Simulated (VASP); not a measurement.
# HfCl4 (P2/c) in VASP: single point with PBE

Aim: the single point of HfCl4 with PBE.

Program: VASP 6.6.1. These are calculated values, not measurements. Logs are shortened: lines on timing, memory, paths and dates and some standing lists are left out, and cuts for length are marked.

### Step 1. The cell of the first run

The structure is monoclinic, space group P2/c (No. 13). Conventional cell: a = 7.035 Å, b = 8.334 Å, c = 6.314 Å, α = 90.00°, β = 106.82°, γ = 90.00°. Hf (site symmetry 2) has 6 Cl at 2.32 to 2.67 Å within 3.1 Å. Within 3.3 Å of Cl (site symmetry 1) lie 2 Hf at 2.50 to 2.67 Å and 1 Cl at 3.29 Å. Within 3.1 Å of Cl (site symmetry 1) lie 1 Hf at 2.32 Å.

### Step 2. Single point, PBE

File INCAR:

```
SYSTEM = HfCl4
PREC = Accurate ; ENCUT = 520
EDIFF = 1E-6 ; ISMEAR = 0
SIGMA = 0.02 ; LREAL = .FALSE.
LASPH = .TRUE. ; NELM = 100
ALGO = Fast ; ISIF = 2
LWAVE = .FALSE. ; LCHARG = .FALSE.
GGA = PE ; NBANDS = 49
```

File KPOINTS:

```
Automatic mesh
0
G
  4 4 4
  0 0 0
```

File POSCAR:

```
HfCl4
1.0
    7.0314592277      0.0000000000      0.2367448856
    0.0000000000      8.3343949832      0.0000000000
   -2.0296680559      0.0000000000      5.9785073124
Hf Cl
2 8
Direct
    0.5000000000      0.3534149744      0.2500000000
    0.5000000000      0.6465850256      0.7500000000
    0.2979032443      0.5952313804      0.0090823278
    0.7020967557      0.5952313804      0.4909176722
    0.7020967557      0.4047686196      0.9909176722
    0.2979032443      0.4047686196      0.5090823278
    0.2707638845      0.1738620190      0.0382280725
    0.7292361155      0.1738620190      0.4617719275
    0.7292361155      0.8261379810      0.9617719275
    0.2707638845      0.8261379810      0.5382280725
```

Potentials or basis: VASP PAW PBE potentials, release 64 (Hf_pv, Cl).

Run with:

```bash
$ cat potpaw_PBE.64/Hf_pv/POTCAR potpaw_PBE.64/Cl/POTCAR > POTCAR
$ mpirun -np 1 vasp_std > vasp.out
```

OUTCAR:

```text
SYSTEM = HfCl4
   PREC = Accurate
   ENCUT = 520
   EDIFF = 1E-6
   ISMEAR = 0
   LREAL = .FALSE.
   LASPH = .TRUE.
   NELM = 100
   ISIF = 2
   GGA = PE

 ion  position               nearest neighbor table
   1  0.500  0.353  0.250-   7 2.32   8 2.32   5 2.50   6 2.50   3 2.67   4 2.67
   2  0.500  0.647  0.750-   9 2.32  10 2.32   3 2.50   4 2.50   5 2.67   6 2.67
   3  0.298  0.595  0.009-   2 2.50   1 2.67
   4  0.702  0.595  0.491-   2 2.50   1 2.67
   5  0.702  0.405  0.991-   1 2.50   2 2.67
   6  0.298  0.405  0.509-   1 2.50   2 2.67
   7  0.271  0.174  0.038-   1 2.32
   8  0.729  0.174  0.462-   1 2.32
   9  0.729  0.826  0.962-   2 2.32
  10  0.271  0.826  0.538-   2 2.32

  LATTYP: Found a simple monoclinic cell.
 ALAT       =     6.3136441222
 B/A-ratio  =     1.3200609382
 C/A-ratio  =     1.1143237550
 COS(beta)  =    -0.2894271370

  Lattice vectors:

 A1 = (  -2.0296680559,   0.0000000000,   5.9785073124)
 A2 = (   0.0000000000,  -8.3343949832,   0.0000000000)
 A3 = (   7.0314592277,   0.0000000000,   0.2367448856)

Analysis of symmetry for initial positions (statically):
=====================================================================
 Subroutine PRICEL returns:
 Original cell was already a primitive cell.

 Routine SETGRP: Setting up the symmetry group for a
 simple monoclinic supercell.

 Subroutine GETGRP returns: Found  4 space group operations
 (whereof  2 operations were pure point group operations)
 out of a pool of  4 trial point group operations.

The static configuration has the point symmetry S_2 .
 The point group associated with its full space group is C_2h.

Analysis of symmetry for dynamics (positions and initial velocities):
=====================================================================
 Subroutine PRICEL returns:
 Original cell was already a primitive cell.

 Routine SETGRP: Setting up the symmetry group for a
 simple monoclinic supercell.

 Subroutine GETGRP returns: Found  4 space group operations
 (whereof  2 operations were pure point group operations)
 out of a pool of  4 trial point group operations.

The dynamic configuration has the point symmetry S_2 .
 The point group associated with its full space group is C_2h.

 Subroutine INISYM returns: Found  4 space group operations
 (whereof  2 operations are pure point group operations),
 and found     1 'primitive' translations

----------------------------------------------------------------------------------------

                                     Primitive cell

  volume of cell :     354.3630

  direct lattice vectors                    reciprocal lattice vectors
     7.031459228  0.000000000  0.236744886     0.140610731  0.000000000  0.047736516
     0.000000000  8.334394983  0.000000000     0.000000000  0.119984714  0.000000000
    -2.029668056  0.000000000  5.978507312    -0.005568091  0.000000000  0.165375498

  length of vectors
     7.035443626  8.334394983  6.313644122     0.148492938  0.119984714  0.165469209

  position of ions in fractional coordinates (direct lattice)
     0.500000000  0.353414974  0.250000000
     0.500000000  0.646585026  0.750000000
     0.297903244  0.595231380  0.009082328
     0.702096756  0.595231380  0.490917672
     0.702096756  0.404768620  0.990917672
     0.297903244  0.404768620  0.509082328
     0.270763884  0.173862019  0.038228072
     0.729236116  0.173862019  0.461771928
     0.729236116  0.826137981  0.961771928
     0.270763884  0.826137981  0.538228072

  ion indices of the primitive-cell ions
   primitive index   ion index
                 1           1
                 2           2
                 3           3
                 4           4
                 5           5
                 6           6
                 7           7
                 8           8
                 9           9
                10          10

----------------------------------------------------------------------------------------

 KPOINTS: Automatic mesh

Automatic generation of k-mesh.
 Grid dimensions read from file:
 generate k-points for:    4    4    4

 Generating k-lattice:

  Cartesian coordinates                     Fractional coordinates (reciprocal lattice)
     0.035152683  0.000000000  0.011934129     0.250000000  0.000000000  0.000000000
     0.000000000  0.029996179  0.000000000     0.000000000  0.250000000  0.000000000
    -0.001392023  0.000000000  0.041343874     0.000000000  0.000000000  0.250000000

  Length of vectors
     0.037123235  0.029996179  0.041367302

  Shift w.r.t. Gamma in fractional coordinates (k-lattice)
     0.000000000  0.000000000  0.000000000

 Subroutine IBZKPT returns following result:
 ===========================================

 Found     30 irreducible k-points:

 Following reciprocal coordinates:
            Coordinates               Weight
  0.000000  0.000000  0.000000      1.000000
  0.250000  0.000000  0.000000      2.000000
  0.500000  0.000000  0.000000      1.000000
  0.000000  0.250000  0.000000      2.000000
  0.250000  0.250000  0.000000      4.000000
  0.500000  0.250000  0.000000      2.000000
[... 16 lines left out ...]
  0.250000  0.000000  0.500000      2.000000
  0.500000  0.000000  0.500000      1.000000
 [... further k-points ...]
   k-points           NKPTS =     30   k-points in BZ     NKDIM =     30   number of bands    NBANDS=     49
   number of dos      NEDOS =    301   number of ions     NIONS =     10
   total plane-waves  NPLWV = 165888
   dimension x,y,z NGX =    54 NGY =   64 NGZ =   48
   dimension x,y,z NGXF=   108 NGYF=  128 NGZF=   96
   ions per type =               2   8
   NGX,Y,Z   is equivalent  to a cutoff of  12.76, 12.77, 12.64 a.u.
   NGXF,Y,Z  is equivalent  to a cutoff of  25.52, 25.53, 25.28 a.u.
 SYSTEM =  HfCl4
   PREC   = accura    normal or accurate (medium, high low for compatibility)
   ISTART =      0    job   : 0-new  1-cont  2-samecut
   ICHARG =      2    charge: 1-file 2-atom 10-const
   ISPIN  =      1    spin polarized calculation?
   LNONCOLLINEAR =      F non collinear calculations
   LSORBIT =      F    spin-orbit coupling
   LASPH  =      T    aspherical Exc in radial PAW
   ENCUT  =  520.0 eV  38.22 Ry    6.18 a.u.  13.08 15.50 11.74*2*pi/ulx,y,z
   NELM   =    100;   NELMIN=  2; NELMDL= -5     # of ELM steps
   EDIFF  = 0.1E-05   stopping-criterion for ELM
   LREAL  =      F    real-space projection
   EDIFFG = 0.1E-04   stopping-criterion for IOM
   NSW    =      0    number of steps for IOM
   IBRION =     -1    ionic relax: 0-MD 1-quasi-New 2-CG
   NFREE  =      0    steps in history (QN), initial steepest desc. (CG)
   ISIF   =      2    stress and relaxation
   ISYM   =      2    0-nonsym 1-usesym 2-fastsym
   POTIM  = 0.5000    time-step for ionic-motion
   TEBEG  =    0.0;   TEEND  =   0.0 temperature during run
   PSTRESS=    0.0 pullay stress
   NELECT =      76.0000    total number of electrons
   NUPDOWN=      -1.0000    fix difference up-down
   EMIN   =  10.00;   EMAX   =-10.00  energy-range for DOS
   EFERMI =   0.00;   METHOD = LEGACY
   ISMEAR =     0;   SIGMA  =   0.02  broadening in eV -4-tet -1-fermi 0-gaus
   EFERMI_NEDOS =   21; number of points for ismear=-14 and -15
   IALGO  =     68    algorithm
   IMIX   =      4    mixing-type and parameters
     AMIX     =   0.40;   BMIX     =  1.00
     AMIX_MAG =   1.60;   BMIX_MAG =  1.00
  volume/ion in A,a.u.               =      35.44       239.14
  Fermi-wavevector in a.u.,A,eV,Ry     =   0.979933  1.851806 13.065260  0.960270
  Thomas-Fermi vector in A             =   2.110825
   LORBIT       =      0    0 simple, 1 ext, 2 COOP (PROOUT), +10 PAW based schemes
   GGA     = PE    functional components
   LHFCALC =     F    Hartree Fock is set to
   AEXX    =    0.0000 exact exchange contribution
   IVDW    =     0    specifies the selected vdW correction
   LEPSILON=     F    determine dielectric tensor
   LRPA    =     F    only Hartree local field effects (RPA)
 non-spin polarized calculation
 RMM-DIIS sequential band-by-band and
 Gauss-broadening in eV      SIGMA  =   0.02
  energy-cutoff  :      520.00
  volume of cell :      354.36
 maximum number of plane-waves:      9570
 NGX is ok and might be reduce to    54
   NGX = 27   NGY = 31   NGZ = 23

 number of electron      75.9999996 magnetization

 Free energy of the ion-electron system (eV)
  ---------------------------------------------------
  ext. energy  EPLUGINS =         0.00000000
  ---------------------------------------------------
  free energy    TOTEN  =       -52.97697820 eV

  energy without entropy =      -52.97697820  energy(sigma->0) =      -52.97697820

 E-fermi :  -2.1544     XC(G=0):  -7.0009

 val. band max:       -2.3339772013   @ k =   0.0000   0.0000   0.0000
 cond. band min:       1.8481883100   @ k =   0.0000   0.5000   0.0000
 fundamental gap:      4.1821655113
 Fermi energy:        -2.1543856644

 k-point     1 :       0.0000    0.0000    0.0000
  band No.  band energies     occupation
      1     -32.1267      2.00000
      2     -32.1030      2.00000
      3     -32.0897      2.00000
      4     -32.0725      2.00000
      5     -32.0537      2.00000
      6     -32.0527      2.00000
[... 41 lines left out ...]
     48       4.4094      0.00000
     49       4.6957      0.00000

 k-point     2 :       0.2500    0.0000    0.0000
  band No.  band energies     occupation
      1     -32.1267      2.00000
      2     -32.1030      2.00000
      3     -32.0897      2.00000
      4     -32.0725      2.00000
      5     -32.0537      2.00000
      6     -32.0527      2.00000
[... 1136 lines left out ...]
 k-point    24 :       0.5000    0.0000    0.5000
  band No.  band energies     occupation
      1     -32.1191      2.00000
      2     -32.1191      2.00000
      3     -32.0766      2.00000
      4     -32.0766      2.00000
      5     -32.0536      2.00000
      6     -32.0536      2.00000
[... 41 lines left out ...]
     48       4.7194      0.00000
     49       6.0498      0.00000

 [... further k-points ...]

------------------------ aborting loop because EDIFF is reached ----------------------------------------

  FORCE on cell =-STRESS in cart. coord.  units (eV):
  Direction    XX          YY          ZZ          XY          YZ          ZX
  --------------------------------------------------------------------------------------
  -------------------------------------------------------------------------------------
  Total       -0.8302597     -0.8224088     -0.8618750      0.0000000      0.0000000     -0.0337259
  in kB       -3.7538433     -3.7183472     -3.8967854      0.0000000      0.0000000     -0.1524845
  external PRESSURE =      -3.7896586 kB  Pullay stress =       0.0000000 kB

 VOLUME and BASIS-vectors are now :
 -----------------------------------------------------------------------------
  energy-cutoff  :      520.00
  volume of cell :      354.36
      direct lattice vectors                 reciprocal lattice vectors
     7.031459228  0.000000000  0.236744886     0.140610731  0.000000000  0.047736516
     0.000000000  8.334394983  0.000000000     0.000000000  0.119984714  0.000000000
    -2.029668056  0.000000000  5.978507312    -0.005568091  0.000000000  0.165375498

 POSITION                                       TOTAL-FORCE (eV/Angst)
 -----------------------------------------------------------------------------------
      3.00831      2.94550      1.61300         0.000000     -0.044263      0.000000
      1.99348      5.38889      4.60225         0.000000      0.044263      0.000000
      2.07626      4.96089      0.12483         0.065655     -0.018402     -0.018508
      3.94036      4.96089      3.10117        -0.065655     -0.018402      0.018508
      2.92553      3.37350      6.09043        -0.065655      0.018402      0.018508
      1.06143      3.37350      3.11408         0.065655      0.018402     -0.018508
      1.82627      1.44903      0.29265         0.055976      0.070768      0.062847
      4.19035      1.44903      2.93335        -0.055976      0.070768     -0.062847
      3.17552      6.88536      5.92260        -0.055976     -0.070768     -0.062847
      0.81144      6.88536      3.28190         0.055976     -0.070768      0.062847
 -----------------------------------------------------------------------------------
    total drift:                               -0.000000      0.000000      0.000000

  FREE ENERGIE OF THE ION-ELECTRON SYSTEM (eV)
  ---------------------------------------------------
  free  energy   TOTEN  =       -52.9769782048 eV

  energy  without entropy=      -52.9769782048  energy(sigma->0) =      -52.97697820
```

Wall time 9 min (1 thread of Intel Xeon 6975P-C (Granite Rapids), shared host); peak memory 0.64 GiB.

Results:

```yaml
Free_energy: -52.9770 eV
Pressure: -0.4 GPa
Largest_force: 0.110 eV/Å
Band_gap_on_the_k_mesh: 4.18 eV (least direct gap 4.21 eV)
```

Forces in eV/Å, atoms in the order of the input:
```
Hf   0.000 -0.044  0.000
Hf   0.000  0.044  0.000
Cl   0.066 -0.018 -0.019
Cl  -0.066 -0.018  0.019
Cl  -0.066  0.018  0.019
Cl   0.066  0.018 -0.019
Cl   0.056  0.071  0.063
Cl  -0.056  0.071 -0.063
Cl  -0.056 -0.071 -0.063
Cl   0.056 -0.071  0.063
```

Caveat: spin-orbit coupling is left out, which moves the levels of the heavy elements; this functional lacks dispersion, which binds layers or chains, so the pressure and a relaxed spacing across them are unreliable. A k mesh can miss the band edges.
